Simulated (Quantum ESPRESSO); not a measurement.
# TiPd (P4/mmm) in Quantum ESPRESSO: notebook

One crystal, TiPd, is run at these levels: LDA, PBE; tasks: phonons, phonons and electron-phonon coupling.

Program: Quantum ESPRESSO 7.5. These are calculated values, not measurements. Logs are shortened: lines on timing, memory, paths and dates and some standing lists are left out, and cuts for length are marked.

## Step 1: The crystal as given

Symmetry: P4/mmm, No. 123, tetragonal system. Conventional cell: a = 2.815 Å, b = 2.815 Å, c = 3.866 Å, α = 90.00°, β = 90.00°, γ = 90.00°. Pd (site symmetry 4/mmm) is surrounded by 8 Ti at 2.77 Å and 4 Pd at 2.81 Å. Around Ti (site symmetry 4/mmm) lie 8 Pd at 2.77 Å and 4 Ti at 2.81 Å.

The cell comes from a database or a generator and needn't be the stable form of this composition.

## Step 2: Phonons, LDA

The input, pw.in:

```
&CONTROL
  calculation = 'scf'
  prefix = 'pwscf'
  outdir = './tmp'
  pseudo_dir = './pseudo'
  tprnfor = .true.
  tstress = .true.
  disk_io = 'low'
/
&SYSTEM
  ibrav = 0
  celldm(1) = 8
  nat = 2
  ntyp = 2
  ecutwfc = 45
  ecutrho = 360
  nbnd = 21
  occupations = 'smearing'
  smearing = 'mv'
  degauss = 0.00999582
/
&ELECTRONS
  conv_thr = 4d-10
  electron_maxstep = 120
  mixing_beta = 0.5
/
ATOMIC_SPECIES
Pd   106.4200 pd_lda_v1.4.uspp.F.UPF
Ti    47.8670 ti_lda_v1.4.uspp.F.UPF
CELL_PARAMETERS alat
  0.6648786507635   0.0000000000000   0.0000000000000
  0.0000000000000   0.6648786507635   0.0000000000000
  0.0000000000000   0.0000000000000   0.9131544594965
ATOMIC_POSITIONS crystal
Pd     0.5000000000    0.5000000000    0.5000000000
Ti     0.0000000000    0.0000000000    0.0000000000
K_POINTS automatic
9 9 7 0 0 0
```

The input, relax.in:

```
&CONTROL
  calculation = 'vc-relax'
  prefix = 'pwscf'
  outdir = './tmp'
  pseudo_dir = './pseudo'
  tprnfor = .true.
  tstress = .true.
  disk_io = 'low'
  nstep = 40
  forc_conv_thr = 0.0001
  etot_conv_thr = 1d-06
/
&SYSTEM
  ibrav = 0
  celldm(1) = 8
  nat = 2
  ntyp = 2
  ecutwfc = 45
  ecutrho = 360
  nbnd = 21
  occupations = 'smearing'
  smearing = 'mv'
  degauss = 0.00999582
/
&ELECTRONS
  conv_thr = 4d-10
  electron_maxstep = 120
  mixing_beta = 0.5
/
&IONS
  ion_dynamics = 'bfgs'
/
&CELL
  cell_dynamics = 'bfgs'
  press = 0
  press_conv_thr = 0.2
/
ATOMIC_SPECIES
Pd   106.4200 pd_lda_v1.4.uspp.F.UPF
Ti    47.8670 ti_lda_v1.4.uspp.F.UPF
CELL_PARAMETERS alat
  0.6648786507635   0.0000000000000   0.0000000000000
  0.0000000000000   0.6648786507635   0.0000000000000
  0.0000000000000   0.0000000000000   0.9131544594965
ATOMIC_POSITIONS crystal
Pd     0.5000000000    0.5000000000    0.5000000000
Ti     0.0000000000    0.0000000000    0.0000000000
K_POINTS automatic
9 9 7 0 0 0
```

The input, scf2.in:

```
&CONTROL
  calculation = 'scf'
  prefix = 'pwscf'
  outdir = './tmp'
  pseudo_dir = './pseudo'
  tprnfor = .true.
  tstress = .true.
  disk_io = 'low'
/
&SYSTEM
  ibrav = 0
  celldm(1) = 8
  nat = 2
  ntyp = 2
  ecutwfc = 45
  ecutrho = 360
  nbnd = 21
  occupations = 'smearing'
  smearing = 'mv'
  degauss = 0.00999582
/
&ELECTRONS
  conv_thr = 1d-13
  electron_maxstep = 120
  mixing_beta = 0.5
  startingpot = 'file'
  startingwfc = 'file'
/
ATOMIC_SPECIES
Pd   106.4200 pd_lda_v1.4.uspp.F.UPF
Ti    47.8670 ti_lda_v1.4.uspp.F.UPF
CELL_PARAMETERS alat
  0.6530974244153   0.0000000000000   0.0000000000000
  0.0000000000000   0.6530974244153   0.0000000000000
  0.0000000000000   0.0000000000000   0.8971188397170
ATOMIC_POSITIONS crystal
Pd     0.5000000000    0.5000000000    0.5000000000
Ti     0.0000000000    0.0000000000    0.0000000000
K_POINTS automatic
9 9 7 0 0 0
```

The input, ph.in:

```
phonons of TiPd
&INPUTPH
  prefix = 'pwscf'
  outdir = './tmp'
  tr2_ph = 1d-18
  fildyn = 'dyn'
  niter_ph = 90
  alpha_mix(1) = 0.4
/
0.0000000000 0.0000000000 0.0000000000
```

The input, dynmat.in:

```
&INPUT
  fildyn = 'dyn'
  asr = 'crystal'
  filout = 'dynmat.disp'
  fileig = 'dynmat.eig'
/
```

Potentials or basis: GBRV 1.5 LDA.

The run is started by

```
$ OMP_NUM_THREADS=1 pw.x -in pw.in > pw.out
$ OMP_NUM_THREADS=1 pw.x -in relax.in > relax.out
$ OMP_NUM_THREADS=1 pw.x -in scf2.in > scf2.out
$ OMP_NUM_THREADS=1 ph.x -in ph.in > ph.out
$ OMP_NUM_THREADS=1 dynmat.x -in dynmat.in > dynmat.out
```

pw.out:

```text
This program is part of the open-source Quantum ESPRESSO suite
     for quantum simulation of materials; please cite
[... 9 lines left out ...]
     --------------------
     sticks:   dense  smooth     PW     G-vecs:    dense   smooth      PW
     Sum         805     405    129                23761     8411    1497

     Using Slab Decomposition

     bravais-lattice index     =            0
     lattice parameter (alat)  =       8.0000  a.u.
     unit-cell volume          =     206.6803 (a.u.)^3
     number of atoms/cell      =            2
     number of atomic types    =            2
     number of electrons       =        28.00
     number of Kohn-Sham states=           21
     kinetic-energy cutoff     =      45.0000  Ry
     charge density cutoff     =     360.0000  Ry
     scf convergence threshold =      4.0E-10
     mixing beta               =       0.5000
     number of iterations used =            8  plain     mixing
     Exchange-correlation=  SLA  PZ   NOGX NOGC
                           (   1   1   0   0   0   0   0)

     celldm(1)=   8.000000  celldm(2)=   0.000000  celldm(3)=   0.000000
     celldm(4)=   0.000000  celldm(5)=   0.000000  celldm(6)=   0.000000

     crystal axes: (cart. coord. in units of alat)
               a(1) = (   0.664879   0.000000   0.000000 )
               a(2) = (   0.000000   0.664879   0.000000 )
               a(3) = (   0.000000   0.000000   0.913154 )

     reciprocal axes: (cart. coord. in units 2 pi/alat)
               b(1) = (  1.504034  0.000000  0.000000 )
               b(2) = (  0.000000  1.504034  0.000000 )
               b(3) = (  0.000000  0.000000  1.095105 )

     PseudoPot. # 1 for Pd read from file:
     pd_lda_v1.4.uspp.F.UPF
     Pseudo is Ultrasoft + core correction, Zval = 16.0
     Generated by new atomic code, or converted to UPF format
     Using radial grid of  887 points,  6 beta functions with:
                l(1) =   0
                l(2) =   0
                l(3) =   1
                l(4) =   1
                l(5) =   2
                l(6) =   2
     Q(r) pseudized with  8 coefficients,  rinner =    1.130   1.130   1.130
                                                       1.130   1.130

     PseudoPot. # 2 for Ti read from file:
     ti_lda_v1.4.uspp.F.UPF
     Pseudo is Ultrasoft + core correction, Zval = 12.0
     Generated by new atomic code, or converted to UPF format
     Using radial grid of  851 points,  6 beta functions with:
                l(1) =   0
                l(2) =   0
                l(3) =   1
                l(4) =   1
                l(5) =   2
                l(6) =   2
     Q(r) pseudized with  6 coefficients,  rinner =    1.000   1.000   1.000
                                                       1.000   1.000

     atomic species   valence    mass     pseudopotential
     Pd               16.00   106.42000     Pd( 1.00)
     Ti               12.00    47.86700     Ti( 1.00)

     16 Sym. Ops., with inversion, found

   Cartesian axes

     site n.     atom                  positions (alat units)
         1        Pd     tau(   1) = (   0.3324393   0.3324393   0.4565772  )
         2        Ti     tau(   2) = (   0.0000000   0.0000000   0.0000000  )

     number of k points=    60  Marzari-Vanderbilt smearing, width (Ry)=  0.0100
                       cart. coord. in units 2pi/alat
        k(    1) = (   0.0000000   0.0000000   0.0000000), wk =   0.0035273
        k(    2) = (   0.0000000   0.0000000   0.1564436), wk =   0.0070547
        k(    3) = (   0.0000000   0.0000000   0.3128871), wk =   0.0070547
        k(    4) = (   0.0000000   0.0000000   0.4693307), wk =   0.0070547
        k(    5) = (   0.0000000   0.1671149   0.0000000), wk =   0.0141093
        k(    6) = (   0.0000000   0.1671149   0.1564436), wk =   0.0282187
[... 52 lines left out ...]
        k(   59) = (   0.6684595   0.6684595   0.3128871), wk =   0.0282187
        k(   60) = (   0.6684595   0.6684595   0.4693307), wk =   0.0282187

     Dense  grid:    23761 G-vectors     FFT dimensions: (  36,  36,  45)

     Smooth grid:     8411 G-vectors     FFT dimensions: (  24,  24,  32)

     Check: negative core charge=   -0.000008

     Initial potential from superposition of free atoms

     starting charge      26.5000, renormalised to      28.0000

     negative rho (up, down):  7.441E-02 0.000E+00
     Starting wfcs are   22 randomized atomic wfcs

     Self-consistent Calculation

     iteration #  1     ecut=    45.00 Ry     beta= 0.50
     Davidson diagonalization with overlap
     ethr =  1.00E-02,  avg # of iterations =  3.5

     negative rho (up, down):  6.958E-02 0.000E+00

     total energy              =    -299.66054177 Ry
     estimated scf accuracy    <      30.19924769 Ry

     iteration #  2     ecut=    45.00 Ry     beta= 0.50
     Davidson diagonalization with overlap
     ethr =  1.00E-02,  avg # of iterations =  3.4

     negative rho (up, down):  7.317E-02 0.000E+00

     total energy              =    -318.72781343 Ry
     estimated scf accuracy    <      35.29109730 Ry

     iteration #  3     ecut=    45.00 Ry     beta= 0.50
     Davidson diagonalization with overlap
     ethr =  1.00E-02,  avg # of iterations =  3.4

     negative rho (up, down):  7.561E-02 0.000E+00

     total energy              =    -317.76267317 Ry
     estimated scf accuracy    <       8.62931600 Ry

     iteration #  4     ecut=    45.00 Ry     beta= 0.50
     Davidson diagonalization with overlap
     ethr =  1.00E-02,  avg # of iterations =  3.0

     negative rho (up, down):  7.565E-02 0.000E+00

     total energy              =    -318.58231038 Ry
     estimated scf accuracy    <       1.42230669 Ry

     iteration #  5     ecut=    45.00 Ry     beta= 0.50
     Davidson diagonalization with overlap
     ethr =  5.08E-03,  avg # of iterations =  1.1

     negative rho (up, down):  7.453E-02 0.000E+00

     total energy              =    -317.63604622 Ry
     estimated scf accuracy    <       2.10530267 Ry
[... 91 lines left out ...]
     iteration # 16     ecut=    45.00 Ry     beta= 0.50
     Davidson diagonalization with overlap
     ethr =  2.38E-07,  avg # of iterations =  1.4

     negative rho (up, down):  7.453E-02 0.000E+00

     total energy              =    -318.12324858 Ry
     estimated scf accuracy    <       0.00000070 Ry

     iteration # 17     ecut=    45.00 Ry     beta= 0.50
     Davidson diagonalization with overlap
     ethr =  2.51E-09,  avg # of iterations =  1.8

     negative rho (up, down):  7.453E-02 0.000E+00

     total energy              =    -318.12324847 Ry
     estimated scf accuracy    <       0.00000077 Ry

     iteration # 18     ecut=    45.00 Ry     beta= 0.50
     Davidson diagonalization with overlap
     ethr =  2.51E-09,  avg # of iterations =  1.0

     negative rho (up, down):  7.453E-02 0.000E+00

     total energy              =    -318.12324851 Ry
     estimated scf accuracy    <       0.00000004 Ry

     iteration # 19     ecut=    45.00 Ry     beta= 0.50
     Davidson diagonalization with overlap
     ethr =  1.59E-10,  avg # of iterations =  1.7

     negative rho (up, down):  7.453E-02 0.000E+00

     End of self-consistent calculation

          k = 0.0000 0.0000 0.0000 (  1059 PWs)   bands (ev):

   -39.5912 -33.9334 -33.7610 -33.7610 -16.2035 -15.8540 -15.8540   9.5515
    11.5300  11.6923  13.9596  13.9596  15.0366  16.3729  17.4815  19.5752
    19.5752  19.8360  19.9907  27.9829  28.8820

          k = 0.0000 0.0000 0.1564 (  1051 PWs)   bands (ev):

   -39.5917 -33.9325 -33.7609 -33.7609 -16.2104 -15.8544 -15.8544   9.7941
    11.6425  11.7439  14.0072  14.0072  15.0491  16.2626  17.1603  19.3031
    19.3674  19.3674  19.8117  29.0833  29.4008

          k = 0.0000 0.0000 0.3129 (  1052 PWs)   bands (ev):

   -39.5929 -33.9307 -33.7608 -33.7608 -16.2258 -15.8552 -15.8552  10.4441
    11.8678  11.9598  14.1224  14.1224  15.0773  16.0101  16.0317  18.3652
    18.9270  18.9270  19.7567  30.7733  30.7733

          k = 0.0000 0.0000 0.4693 (  1064 PWs)   bands (ev):

   -39.5938 -33.9293 -33.7607 -33.7607 -16.2381 -15.8559 -15.8559  11.1140
    11.9768  12.4946  14.2248  14.2248  14.5708  15.1003  15.8010  17.9354
    18.5912  18.5912  19.7123  32.6111  32.6111

          k = 0.0000 0.1671 0.0000 (  1053 PWs)   bands (ev):

   -39.5842 -33.9312 -33.7810 -33.7593 -16.1983 -15.9143 -15.8491   9.8398
    11.6695  11.8664  13.7853  14.0149  14.9031  16.4850  17.5141  18.3386
    19.5169  19.5987  21.5337  27.4787  27.9790

          k = 0.0000 0.1671 0.1564 (  1054 PWs)   bands (ev):

   -39.5845 -33.9306 -33.7810 -33.7593 -16.2046 -15.9143 -15.8494  10.0702
    11.7691  11.9256  13.8140  14.0456  14.9096  16.4032  17.1301  18.1974
    19.2719  19.6827  20.7934  27.9591  29.1159

          k = 0.0000 0.1671 0.3129 (  1055 PWs)   bands (ev):

   -39.5854 -33.9292 -33.7811 -33.7591 -16.2186 -15.9143 -15.8501  10.6862
    11.9758  12.1375  13.8785  14.1254  14.9126  15.9900  16.2332  18.0286
    18.9437  19.5883  19.6668  29.1314  31.1891

          k = 0.0000 0.1671 0.4693 (  1057 PWs)   bands (ev):

   -39.5861 -33.9281 -33.7811 -33.7590 -16.2297 -15.9144 -15.8506  11.3230
    12.1234  12.5336  13.9928  14.2045  14.6584  14.8985  16.0833  18.0508
    18.7317  18.7366  19.6186  30.5087  32.0898
[... 283 lines left out ...]
          k = 0.5013 0.6685 0.4693 (  1054 PWs)   bands (ev):

   -39.4842 -33.9150 -33.9067 -33.8739 -16.2854 -16.1703 -16.1332  12.1981
    12.4478  12.9050  13.9690  14.2581  15.3681  15.8226  16.9014  18.6671
    19.7700  22.3126  23.2955  24.4511  25.9394

          k = 0.6685 0.6685 0.0000 (  1052 PWs)   bands (ev):

   -39.4718 -33.9115 -33.9114 -33.8996 -16.2689 -16.2668 -16.1033  11.3424
    12.0836  12.1049  12.1438  15.7057  17.1822  18.8327  19.0035  19.1644
    19.2976  19.4680  21.0374  26.8686  28.2889

          k = 0.6685 0.6685 0.1564 (  1040 PWs)   bands (ev):

   -39.4716 -33.9114 -33.9113 -33.9002 -16.2697 -16.2678 -16.1072  11.4439
    12.1753  12.1842  12.3765  15.6765  16.9359  17.5679  17.9653  19.2666
    20.1656  20.5438  21.5834  26.6013  27.6549

          k = 0.6685 0.6685 0.3129 (  1041 PWs)   bands (ev):

   -39.4711 -33.9112 -33.9109 -33.9017 -16.2715 -16.2702 -16.1159  11.6892
    12.4041  12.4144  13.0216  15.5547  16.2497  16.4239  16.9650  19.0734
    20.3836  22.1143  23.0647  25.7588  26.7828

          k = 0.6685 0.6685 0.4693 (  1050 PWs)   bands (ev):

   -39.4708 -33.9110 -33.9107 -33.9029 -16.2730 -16.2721 -16.1229  11.9104
    12.6126  12.6582  13.9875  15.1923  15.3317  15.7668  16.4878  18.8871
    20.4260  23.5625  24.7829  24.8296  26.1792

     the Fermi energy is    16.8593 ev

!    total energy              =    -318.12324851 Ry
     estimated scf accuracy    <          4.9E-11 Ry
     smearing contrib. (-TS)   =      -0.00015379 Ry
     internal energy E=F+TS    =    -318.12309472 Ry

     The total energy is F=E-TS. E is the sum of the following terms:
     one-electron contribution =     -85.85918721 Ry
     hartree contribution      =      60.47776119 Ry
     xc contribution           =     -48.99692155 Ry
     ewald contribution        =    -243.74474716 Ry

     convergence has been achieved in  19 iterations

     negative rho (up, down):  7.453E-02 0.000E+00

     Forces acting on atoms (cartesian axes, Ry/au):

     atom    1 type  1   force =     0.00000000    0.00000000    0.00000000
     atom    2 type  2   force =     0.00000000    0.00000000    0.00000000

     Total force =     0.000000     Total SCF correction =     0.000000

     Computing stress (Cartesian axis) and pressure

     negative rho (up, down):  7.453E-02 0.000E+00
          total   stress  (Ry/bohr**3)                   (kbar)     P=      -91.39
  -0.00060244   0.00000000   0.00000000          -88.62        0.00        0.00
   0.00000000  -0.00060244   0.00000000            0.00      -88.62        0.00
   0.00000000   0.00000000  -0.00065879            0.00        0.00      -96.91

=------------------------------------------------------------------------------=
   JOB DONE.
=------------------------------------------------------------------------------=
```

It took 7.1 min on 1 thread of Arm Neoverse V2, shared host; peak memory 0.13 GiB.

Results:

```yaml
Free_energy: -4328.3328 eV
Relaxed_volume: 14.52 Å³/atom
Relaxed_cell: a = 2.765 Å, b = 2.765 Å, c = 3.798 Å, α = 90.00°, β = 90.00°, γ = 90.00°
Space_group_after_relaxing_to_0.05_Å: P4/mmm (No. 123)
Pressure_after_relaxing: 0.0 GPa
Band_gap_on_the_k_mesh: none (metal or under the smearing width)
Highest_phonon_frequency_at_Γ: 242 cm⁻¹
```

The path:
```csv
step,energy change (eV),largest force (eV/Å),pressure (GPa),volume (Å³)
1,0.0000,0.0000,-9.14,30.63
2,-0.0468,0.0000,-1.23,29.22
3,-0.0475,0.0000,0.12,29.02
4,-0.0475,0.0000,0.00,29.03
5,-0.0475,0.0000,-0.03,29.04
6,-0.0475,0.0000,-0.02,29.03
7,-0.0475,0.0000,-0.01,29.03
```

Final structure:
```cif
data_structure
_symmetry_space_group_name_H-M 'P 1'
_symmetry_Int_Tables_number 1
_cell_length_a 2.7648
_cell_length_b 2.7648
_cell_length_c 3.7979
_cell_angle_alpha 90.000
_cell_angle_beta 90.000
_cell_angle_gamma 90.000
_cell_volume 29.03
loop_
_atom_site_label
_atom_site_type_symbol
_atom_site_fract_x
_atom_site_fract_y
_atom_site_fract_z
_atom_site_occupancy
Pd1 Pd 0.50000 0.50000 0.50000 1
Ti1 Ti 0.00000 0.00000 0.00000 1
```

Phonon frequencies in cm⁻¹ (negative: imaginary):
| q point | frequencies |
| --- | --- |
| (0.000, 0.000, 0.000) | -9 -9 -8 174 174 242 |

Optical modes at Γ, degenerate ones joined:
```csv
cm⁻¹,components,symmetry,active in
174,2,Eu,IR
242,1,A2u,IR
```

Caveat: the mesh is thin for the phonons of a metal.

(Continued in part 2 of 4.)
